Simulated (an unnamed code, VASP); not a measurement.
# ScCl: VASP beside the unnamed code

One calculation is typed for both programs; each brings its own data sets and cutoff. How far apart do they land? Other levels of theory on this material are compared in a session of their own.

Calculated with the unnamed code; plane waves, with VASP 6.6.1 beside it; single point at PBE.

### Step 1. Set-up

The cell holds 8 atoms: 4 Cl and 4 Sc. Its edges and angles: a = 3.473 Å, b = 3.473 Å, c = 29.705 Å, α = 90.0°, β = 90.0°, γ = 120.0°. It derives from ScCl. As first built, before any earlier steps moved the atoms (in the runner's words): kind sheets cut from a layered crystal; sheets 2. Vacuum lies along c.

As a file:

```
Cl Sc
1.0
     3.47300    0.00000    0.00000
    -1.73650    3.00771    0.00000
     0.00000    0.00000   29.70475
Cl Sc
4 4
Direct
  0.00000 0.00000 0.74752
  0.00000 0.00000 0.55221
  0.33333 0.66667 0.44779
  0.33333 0.66667 0.25248
  0.66667 0.33333 0.69216
  0.33333 0.66667 0.60757
  0.00000 0.00000 0.39243
  0.66667 0.33333 0.30784
```

### Step 2. VASP: single point, PBE

A single point gives forces, pressure and levels at one fixed geometry, so differences don't come from the geometry; what else differs is listed under the comparison.

Lines of VASP's logs that name or quote its potential files are left out.

The input, INCAR:

```
SYSTEM = ScCl
PREC = Normal
ENCUT = 350
EDIFF = 1E-06
NELM = 120
ISMEAR = 0
SIGMA = 0.05
LREAL = .FALSE.
ALGO = Normal
GGA = PE
NBANDS = 44
LORBIT = 11
LWAVE = .FALSE.
LCHARG = .FALSE.
KPAR = 4
IDIPOL = 3
LDIPOL = .TRUE.
DIPOL = 0.5 0.5 0.5
LVHAR = .TRUE.
LVACPOTAV = .TRUE.
```

The input, POSCAR:

```
ScCl
1.0
    3.4730000000      0.0000000000      0.0000000000
   -1.7365000000      3.0077062270      0.0000000000
    0.0000000000      0.0000000000     29.7047453333
Cl Sc
4 4
Direct
    0.0000000000      0.0000000000      0.7475150880
    0.0000000000      0.0000000000      0.5522125560
    0.3333333330      0.6666666670      0.4477874440
    0.3333333330      0.6666666670      0.2524849120
    0.6666666670      0.3333333330      0.6921553930
    0.3333333330      0.6666666670      0.6075722510
    0.0000000000      0.0000000000      0.3924277490
    0.6666666670      0.3333333330      0.3078446070
```

The input, KPOINTS:

```
Automatic mesh
0
Gamma
9 9 1
0 0 0
```

The projector-augmented-wave data sets are Cl and Sc_sv (PBE family, release 64).

Run with:

```sh
mpirun -np 4 vasp_std
```

Numbers of over 12 decimals in the logs are rounded to 6 here.

What it wrote:

```text
[banner, memory and clock lines left out]
running    4 mpi-ranks, on    1 nodes
 distrk:  each k-point on    1 cores,    4 groups
 distr:  one band on    1 cores,    1 groups

 POSCAR found type information on POSCAR ClSc
 POSCAR found :  2 types and       8 ions
 LDA part: xc-table for (Slater+PW92), standard interpolation
 POSCAR, INCAR and KPOINTS ok, starting setup
 FFT: planning ... GRIDC
 FFT: planning ... GRID_SOFT
 FFT: planning ... GRID
 WAVECAR not read
 entering main loop
       N       E                     dE             d eps       ncg     rms          rms(c)
DAV:   1     0.103923918896E+04    0.10392E+04   -0.27703E+04  1336   0.109E+03
DAV:   2     0.118071607991E+03   -0.92117E+03   -0.90598E+03  1424   0.539E+02
DAV:   3    -0.339788460772E+02   -0.15205E+03   -0.14765E+03  1808   0.203E+02
DAV:   4    -0.472916659555E+02   -0.13313E+02   -0.13159E+02  1720   0.621E+01
DAV:   5    -0.476518345986E+02   -0.36017E+00   -0.35581E+00  1728   0.139E+01    0.145E+01
DAV:   6    -0.439159608531E+02    0.37359E+01   -0.10002E+01  1580   0.240E+01    0.596E+00
DAV:   7    -0.435106986067E+02    0.40526E+00   -0.22646E+00  1560   0.937E+00    0.250E+00
DAV:   8    -0.438994815750E+02   -0.38878E+00   -0.43245E+00  1616   0.912E+00    0.396E+00
DAV:   9    -0.434657689688E+02    0.43371E+00   -0.26699E+00  1736   0.476E+00    0.752E-01
DAV:  10    -0.434626098723E+02    0.31591E-02   -0.82201E-02  1616   0.183E+00    0.358E-01
DAV:  11    -0.434613184031E+02    0.12915E-02   -0.79778E-03  1632   0.720E-01    0.108E-01
DAV:  12    -0.434613690384E+02   -0.50635E-04   -0.61231E-04  1752   0.188E-01    0.547E-02
DAV:  13    -0.434613670777E+02    0.19607E-05   -0.24982E-04  1496   0.735E-02    0.301E-02
DAV:  14    -0.434613956373E+02   -0.28560E-04   -0.30563E-04  1288   0.581E-02    0.224E-02
[...]
DAV:  18    -0.434618479105E+02   -0.60270E-04   -0.72058E-06  1056   0.102E-02    0.330E-03
DAV:  19    -0.434618756136E+02   -0.27703E-04   -0.28155E-06  1016   0.745E-03    0.153E-03
DAV:  20    -0.434619036496E+02   -0.28036E-04   -0.63087E-07   872   0.656E-03    0.135E-03
DAV:  21    -0.434619246966E+02   -0.21047E-04   -0.54066E-07   816   0.494E-03    0.161E-03
DAV:  22    -0.434619385750E+02   -0.13878E-04   -0.50600E-07   808   0.491E-03    0.947E-04
DAV:  23    -0.434619485138E+02   -0.99388E-05   -0.50354E-07   816   0.468E-03    0.754E-04
DAV:  24    -0.434619504565E+02   -0.19427E-05   -0.16163E-07   752   0.330E-03    0.542E-04
DAV:  25    -0.434619512401E+02   -0.78361E-06   -0.96479E-08   696   0.251E-03
|                                                                             |
|           W    W    AA    RRRRR   N    N  II  N    N   GGGG   !!!           |
|           W    W   A  A   R    R  NN   N  II  NN   N  G    G  !!!           |
|           W    W  A    A  R    R  N N  N  II  N N  N  G       !!!           |
|           W WW W  AAAAAA  RRRRR   N  N N  II  N  N N  G  GGG   !            |
|           WW  WW  A    A  R   R   N   NN  II  N   NN  G    G                |
|           W    W  A    A  R    R  N    N  II  N    N   GGGG   !!!           |
|                                                                             |
|     Did not find any points to average over, which means that no vacuum     |
|     field-free region was found. Please increase the size of  your cell     |
|     in the dimension of the dipole correction to obtain accurate            |
|     workfunction values.                                                    |
|                                                                             |

   1 F= -.43461951E+02 E0= -.43445698E+02  d E =-.325065E-01
```

OUTCAR, selected parts (step 2):

```text
ion  position               nearest neighbor table
   1  0.000  0.000  0.748-   5 2.59   5 2.59   5 2.59
   2  0.000  0.000  0.552-   6 2.59   6 2.59   6 2.59
   3  0.333  0.667  0.448-   7 2.59   7 2.59   7 2.59
   4  0.333  0.667  0.252-   8 2.59   8 2.59   8 2.59
   5  0.667  0.333  0.692-   1 2.59   1 2.59   1 2.59   6 3.21   6 3.21   6 3.21
   6  0.333  0.667  0.608-   2 2.59   2 2.59   2 2.59   5 3.21   5 3.21   5 3.21
   7  0.000  0.000  0.392-   3 2.59   3 2.59   3 2.59   8 3.21   8 3.21   8 3.21
   8  0.667  0.333  0.308-   4 2.59   4 2.59   4 2.59   7 3.21   7 3.21   7 3.21

  LATTYP: Found a hexagonal cell.
 ALAT       =     3.4730000000
 C/A-ratio  =     8.5530507726

 Subroutine GETGRP returns: Found 12 space group operations
 (whereof  6 operations were pure point group operations)

The static configuration has the point symmetry C_3v.
 The point group associated with its full space group is D_3d.

 Found     12 irreducible k-points:

   k-points           NKPTS =     12   k-points in BZ     NKDIM =     12   number of bands    NBANDS=     44

   dimension x,y,z NGX =    16 NGY =   16 NGZ =  140
   dimension x,y,z NGXF=    32 NGYF=   32 NGZF=  280

   ENCUT  =  350.0 eV  25.72 Ry    5.07 a.u.   5.30  5.30 45.31*2*pi/ulx,y,z

   NELECT =      72.0000    total number of electrons

 k-points in reciprocal lattice and weights: Automatic mesh
   0.00000000  0.00000000  0.00000000       0.012
   0.11111111 -0.00000000  0.00000000       0.074
   0.22222222 -0.00000000  0.00000000       0.074
   0.33333333 -0.00000000  0.00000000       0.074
   0.44444444 -0.00000000  0.00000000       0.074
   0.11111111  0.11111111  0.00000000       0.074
   0.22222222  0.11111111  0.00000000       0.148
   0.33333333  0.11111111  0.00000000       0.148
   0.44444444  0.11111111  0.00000000       0.074
   0.22222222  0.22222222  0.00000000       0.074
   0.33333333  0.22222222  0.00000000       0.148
   0.33333333  0.33333333  0.00000000       0.025

 dipolmoment           0.000000      0.000000      0.000007 electrons x Angstroem

 average (electrostatic) potential at core
       1 -96.4117       2 -96.4234       3 -96.4236       4 -96.4120       5 -50.8060
       6 -50.8027       7 -50.8027       8 -50.8061

 E-fermi :   0.4545

 k-point     1 :       0.0000    0.0000    0.0000
  band No.  band energies     occupation
    ...
     31      -3.2105      2.00000
     32      -3.2104      2.00000
     33      -1.5888      2.00000
     34      -1.3754      2.00000
     35       0.4393      1.33420
     36       0.5958      0.00006
     37       1.8895      0.00000
     38       1.8895      0.00000
     39       1.8987      0.00000
     40       1.8987      0.00000
    ...

 k-point     2 :       0.1111   -0.0000    0.0000
  band No.  band energies     occupation
    ...
     31      -3.2953      2.00000
     32      -3.2669      2.00000
     33      -1.4132      2.00000
     34      -1.2707      2.00000
     35       0.4764      0.53596
     36       0.5601      0.00283
     37       1.6323      0.00000
     38       1.6432      0.00000
     39       1.9295      0.00000
     40       1.9363      0.00000
    ...

 k-point     3 :       0.2222   -0.0000    0.0000
  band No.  band energies     occupation
    ...
     31      -3.4514      2.00000
     32      -3.4110      2.00000
     33      -1.1163      2.00000
     34      -1.0795      2.00000
     35       0.4693      0.67549
     36       0.4816      0.44421
     37       1.1464      0.00000
     38       1.1657      0.00000
     39       1.9736      0.00000
     40       1.9995      0.00000
    ...

  Total        1.2216109      1.2216109      0.3957616     -0.0000000     -0.0000000     -0.0000000
  in kB        6.3077932      6.3077932      2.0435168     -0.0000000     -0.0000000     -0.0000000
  external PRESSURE =       4.8863677 kB  Pullay stress =       0.0000000 kB

  energy-cutoff  :      350.00
  volume of cell :      310.29
      direct lattice vectors                 reciprocal lattice vectors
     3.473000000  0.000000000  0.000000000     0.287935502  0.166239640  0.000000000
    -1.736500000  3.007706227  0.000000000     0.000000000  0.332479280  0.000000000
     0.000000000  0.000000000 29.704745333     0.000000000  0.000000000  0.033664655

 POSITION                                       TOTAL-FORCE (eV/Angst)
 -----------------------------------------------------------------------------------
      0.00000      0.00000     22.20475         0.000000     -0.000000     -0.094994
      0.00000      0.00000     16.40333        -0.000000     -0.000000      0.210744
     -0.00000      2.00514     13.30141         0.000000      0.000000     -0.210744
     -0.00000      2.00514      7.50000        -0.000000      0.000000      0.094994
      1.73650      1.00257     20.56030        -0.000000      0.000000      0.281690
     -0.00000      2.00514     18.04778        -0.000000      0.000000     -0.283437
      0.00000      0.00000     11.65697         0.000000      0.000000      0.283437
      1.73650      1.00257      9.14445         0.000000      0.000000     -0.281690
 -----------------------------------------------------------------------------------
    total drift:                                0.000005     -0.000001      0.000590

  FREE ENERGIE OF THE ION-ELECTRON SYSTEM (eV)
  ---------------------------------------------------
  free  energy   TOTEN  =       -43.4619512401 eV

  energy  without entropy=      -43.4294447850  energy(sigma->0) =      -43.44569801

 vacuum level on the upper side and lower side of the slab         5.085         5.085

 total charge
# of ion       s       p       d       tot
------------------------------------------
    1        1.600   3.544   0.000   5.145
    2        1.601   3.544   0.000   5.145
    3        1.601   3.544   0.000   5.145
    4        1.600   3.544   0.000   5.145
    5        2.204   6.137   0.990   9.330
    6        2.204   6.136   0.991   9.331
    7        2.204   6.136   0.991   9.331
    8        2.204   6.137   0.990   9.330
--------------------------------------------------
tot         15.218  38.723   3.962  57.902

[... 3 further parts left out ...]
```

(Continued in part 2 of 2.)

[Lines on the potential files, build, host, timing and source positions are cut from VASP's logs without a mark.]

[Logs are printed without paths, hosts, clocks, repeated set-up lines and the standing remarks that a program may print on its own settings, such as how far it seeks lower states.]

[Hosts, paths, dates, database ids (printed as entryN), source tags and the programs' standing remarks are cut or masked in the printed files.]
